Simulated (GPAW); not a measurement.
# MnPt3 (Pm-3m) in GPAW: a series of runs, part 2 of 2

GPAW 26.7.0. The steps go on from the part before.

## Step 3: Band structure, PBEsol, collinear spin, ferromagnetic start, spin-orbit coupling

Contents of run.py:

```python
import numpy as np
from ase import Atoms
from ase.dft.bandgap import bandgap
from ase.io import write
from ase.units import GPa
from gpaw import GPAW, PW, setup_paths
from gpaw.spinorbit import soc_eigenstates

setup_paths.insert(0, '.')

atoms = Atoms(['Pt', 'Pt', 'Pt', 'Mn'],
              cell=[[3.9, 0.0, 0.0],
                    [0.0, 3.9, 0.0],
                    [0.0, 0.0, 3.9]],
              scaled_positions=[[0.5, 0.5, 0.0],
                                [0.5, 0.0, 0.5],
                                [0.0, 0.5, 0.5],
                                [0.0, 0.0, 0.0]],
              pbc=True)
atoms.set_initial_magnetic_moments([0.0, 0.0, 0.0, 4.0])

calc = GPAW(mode=PW(600),
            xc='PBEsol',
            kpts={'size': (7, 7, 7), 'gamma': True},
            occupations={'name': 'fermi-dirac', 'width': 0.05},
            nbands=54,
            convergence={'density': 1e-05, 'energy': 1e-05},
            maxiter=150,
            txt='gpaw.txt')
atoms.calc = calc
energy = atoms.get_potential_energy()
forces = atoms.get_forces()
stress = atoms.get_stress()
calc.write('gs.gpw')
write('result.traj', atoms)
print(f'Energy: {energy:.6f} eV')
print('Forces (eV/A):')
print(forces.round(4))
print('Stress (GPa):', (stress / GPa).round(3))
print('Moments:', calc.get_magnetic_moments().round(3))
print('Fermi level:', round(calc.get_fermi_level(), 4), 'eV')
print(f'Gap: {bandgap(calc)[0]:.4f} eV, direct: {bandgap(calc, direct=True)[0]:.4f} eV')

path = atoms.cell.bandpath('GXMGRX,MR', npoints=80, eps=1e-4)
bs_calc = calc.fixed_density(kpts=path, symmetry='off', nbands=73,
                             convergence={'bands': 'CBM+6.0', 'eigenstates': 1e-6}, txt='bands.txt')
bs = bs_calc.band_structure()
bs.write('bs.json')
print(f'Gap on the path: {bandgap(bs_calc)[0]:.4f} eV')

soc = soc_eigenstates(bs_calc, theta=54.7, phi=45)
np.savetxt('soc_bands.dat', soc.eigenvalues(), fmt='%.4f')
mesh = soc_eigenstates('gs.gpw', theta=54.7, phi=45)
np.savetxt('soc_mesh.dat', mesh.eigenvalues(), fmt='%.4f')
print('Fermi level with spin-orbit coupling:', round(mesh.fermi_level, 4), 'eV')
```

Potentials or basis: PAW data sets generated in the run's folder for this functional, pw.

Command:

```
gpaw-setup -f PBEsol Mn Pt
OMP_NUM_THREADS=1 python run.py
```

gpaw.txt:

```text
__  _  _
 | _ |_)|_||  |
 |__||  | ||/\| - 26.7.0

Input parameters:
  mode=PW(ecut=600.0),
  convergence={'density': 1e-05, 'energy': 1e-05},
  kpts=MonkhorstPack(size=(7, 7, 7), gamma=True),
  maxiter=150,
  nbands=54,
  occupations=Occupations(name='fermi-dirac', width=0.05),
  xc=XC(name='PBEsol')

Diagonalizing LCAO Hamiltonian
Converting LCAO to pw mode
   .---------.
  /|         |
 * |         |
 | |         |
 |Pt         |
 | .--Pt-----.
 |/    Pt   /
 Mn--------*

Atoms  # Å, Bohr magnetons
|   | symbol |        x |        y |        z |    initial magnetic moments |
|---|--------|----------|----------|----------|-----------------------------|
| 0 |     Pt | 1.950000 | 1.950000 | 0.000000 | ( 0.0000,  0.0000,  0.0000) |
| 1 |     Pt | 1.950000 | 0.000000 | 1.950000 | ( 0.0000,  0.0000,  0.0000) |
| 2 |     Pt | 0.000000 | 1.950000 | 1.950000 | ( 0.0000,  0.0000,  0.0000) |
| 3 |     Mn | 0.000000 | 0.000000 | 0.000000 | ( 0.0000,  0.0000,  4.0000) |

Unit cell  # Å
| periodic |        x |        y |        z |  lengths |    angles |
|----------|----------|----------|----------|----------|-----------|
|      yes | 3.900000 | 0.000000 | 0.000000 | 3.900000 | 90.000000 |
|      yes | 0.000000 | 3.900000 | 0.000000 | 3.900000 | 90.000000 |
|      yes | 0.000000 | 0.000000 | 3.900000 | 3.900000 | 90.000000 |

Number of symmetries: 48
[... 211 lines left out ...]
  Xc:              -26.071788
  Entropy:          -0.025068
  Spinorbit:         0.000000
  ----------------------------
  Free energy:     -33.481200
  Extrapolated:    -33.468666

dipole moment: (-22.156879, -22.156879, -22.156879)  # |e|*Ang

Total magnetic moment: (0.000000, 0.000000, 4.188239)

Local magnetic moments
|        x |        y |        z |
|----------|----------|----------|
| 0.000000 | 0.000000 | 0.140004 |  # Pt   0
| 0.000000 | 0.000000 | 0.140004 |  # Pt   1
| 0.000000 | 0.000000 | 0.140004 |  # Pt   2
| 0.000000 | 0.000000 | 3.629200 |  # Mn   3

Fermi level: 10.990
Eigenvalues  # (at kpt = [0.000, 0.000, 0.000])
| band index |      eig [eV] | occ [0-1] |      eig [eV] | occ [0-1] |
|------------|---------------|-----------|---------------|-----------|
|          0 |       -69.672 |     1.000 |       -65.637 |     1.000 |
|        ... |               |           |               |           |
|         20 |         7.647 |     1.000 |         8.317 |     1.000 |
|         21 |         7.647 |     1.000 |         8.317 |     1.000 |
|         22 |         7.647 |     1.000 |         8.317 |     1.000 |
|         23 |         9.402 |     1.000 |        10.036 |     1.000 |
|         24 |         9.402 |     1.000 |        10.036 |     1.000 |
|         25 |        10.620 |     0.999 |        11.194 |     0.017 |
|         26 |        10.620 |     0.999 |        11.657 |     0.000 |
|         27 |        10.844 |     0.950 |        11.657 |     0.000 |
|         28 |        10.844 |     0.950 |        11.657 |     0.000 |
|         29 |        10.844 |     0.950 |        12.944 |     0.000 |
|         30 |        11.066 |     0.182 |        12.944 |     0.000 |
|         31 |        11.521 |     0.000 |        12.944 |     0.000 |
|         32 |        11.521 |     0.000 |        13.185 |     0.000 |
|         33 |        11.521 |     0.000 |        13.185 |     0.000 |
|         34 |        12.716 |     0.000 |        13.610 |     0.000 |
|        ... |               |           |               |           |
|         53 |        32.101 |     0.000 |        32.739 |     0.000 |

No gap
No difference between direct/indirect transitions

Forces  # eV/Ang
|        x |        y |        z |
|----------|----------|----------|
| -0.00000 | -0.00000 |  0.00000 |  # Pt   0
| -0.00000 |  0.00000 | -0.00000 |  # Pt   1
|  0.00000 |  0.00000 | -0.00000 |  # Pt   2
|  0.00000 |  0.00000 |  0.00000 |  # Mn   3

Stress tensor  # eV/Ang^3
|         x |         y |        z |
|-----------|-----------|----------|
|  0.028886 | -0.000000 | 0.000000 |
| -0.000000 |  0.028886 | 0.000000 |
|  0.000000 |  0.000000 | 0.028886 |

# Writing to gs.gpw (mode='')
```

bands.txt:

```text
Diagonalizing LCAO Hamiltonian
Converting LCAO to pw mode
convergence criteria:
- Maximum integral of absolute [eigenst]ate change: 1e-06 eV^2 / valence electron
maximum number of iterations: 150

SCF iterations
|iter     | |      energy | eigst |  dens |  magmom |
[... 86 lines left out ...]
         [0.5       , 0.5       , 0.13636364],
         [0.5       , 0.5       , 0.18181818],
         [0.5       , 0.5       , 0.22727273],
         [0.5       , 0.5       , 0.27272727],
         [0.5       , 0.5       , 0.31818182],
         [0.5       , 0.5       , 0.36363636],
         [0.5       , 0.5       , 0.40909091],
         [0.5       , 0.5       , 0.45454545],
         [0.5       , 0.5       , 0.5       ]])),
  maxiter=150,
  nbands=73,
  occupations=Occupations(name='fermi-dirac', width=0.05),
  symmetry=Symmetry(point_group=False, time_reversal=False),
  xc=XC(name='PBEsol')
```

What came out:

```
Free energy             : -33.4812 eV
Pressure                : -4.6 GPa
Band gap along the path : none (metal or under the smearing width)
Net moment              : 4.19 μB per cell
Site moments            : Pt +0.14; Mn +3.63 μB
```

Levels at the corners of the path, in eV from the Fermi level:
```
point  band 61  band 62  band 63  band 64  band 65  band 66
    Γ     0.75     0.89     0.93     1.43     1.49     1.55
    X    -0.66    -0.58    -0.20     0.49     0.62     0.85
    M    -1.46    -1.37    -1.15     0.77     1.16     1.18
    Γ     0.75     0.89     0.93     1.43     1.49     1.55
    R    -0.31    -0.25    -0.22     0.15     0.24     0.27
    X    -0.66    -0.58    -0.20     0.49     0.62     0.85
    M    -1.46    -1.37    -1.15     0.77     1.16     1.18
    R    -0.31    -0.25    -0.22     0.15     0.24     0.27
```

Caveat: spin-orbit coupling was added after a scalar SCF, so levels and gaps hold it while energy, forces, pressure and moments don't; this program's spin-orbit splittings come out too wide for heavy elements.
